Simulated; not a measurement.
Pd under changes of volume

One of the cells (15.531 Å³/atom); the others are scaled copies at fixed shape and fractional positions:

```
CELL_PARAMETERS angstrom
2.78367 0.00000 0.00000
-1.39183 2.41072 0.00000
0.00000 0.00000 4.62889
ATOMIC_POSITIONS crystal
Pd 0.33333 0.66667 0.25000
Pd 0.66667 0.33333 0.75000
```

This isn't the form of Pd at room conditions, which is fcc.

```yaml
Program: an electronic-structure code
Functional: r2SCAN
Potentials_or_basis: all-electron LAPW, scalar-relativistic
Cutoff: 260 eV (chosen from the basis error)
Basis_error_allowed: 0.001 eV/atom
k_mesh: 11 × 11 × 6
Occupations: fermi-dirac, width 0.05 eV
Spin: no spin polarisation
```

```tsv
volume (Å³/atom)	energy over the lowest point (meV/atom)	pressure (GPa)
14.600	5.98	5.4
14.910	0.00	1.2
15.221	1.53	-2.4
15.531	9.58	-5.6
15.842	?	?
16.153	42.00	-10.7
16.463	65.02	-12.8
```

**Question.** What does the run at 15.842 Å³/atom give?

**Answer.** Energy over the lowest point 23.31 meV/atom; pressure -8.3 GPa.

Worked out: A Birch-Murnaghan fit of order 3 (a polynomial in V^(-2/3)) to the other rows has its minimum at 15.00 Å³/atom with B0 = V·E''(V) = 179 GPa and B' = 5.5 at fixed shape and positions, which overstates the stiffness. It gives 23.30 meV/atom at 15.842 Å³/atom, against the run's 23.31, and -dE/dV = -8.4 GPa, against -8.3.

Energies are extrapolated to zero smearing.

Cost: 7 timed runs behind this (r2SCAN single point; inputs of 2 atoms) took 28 to 31 s of wall time each (median 30 s), on one thread of Arm Neoverse V1. Launch command: `dft run input.yaml --threads 1 --pin off --max-ram 3072MiB --backend cpu --events-out ev --progress --plain --runs-dir out`. The hosts were shared, and the program was a development build.
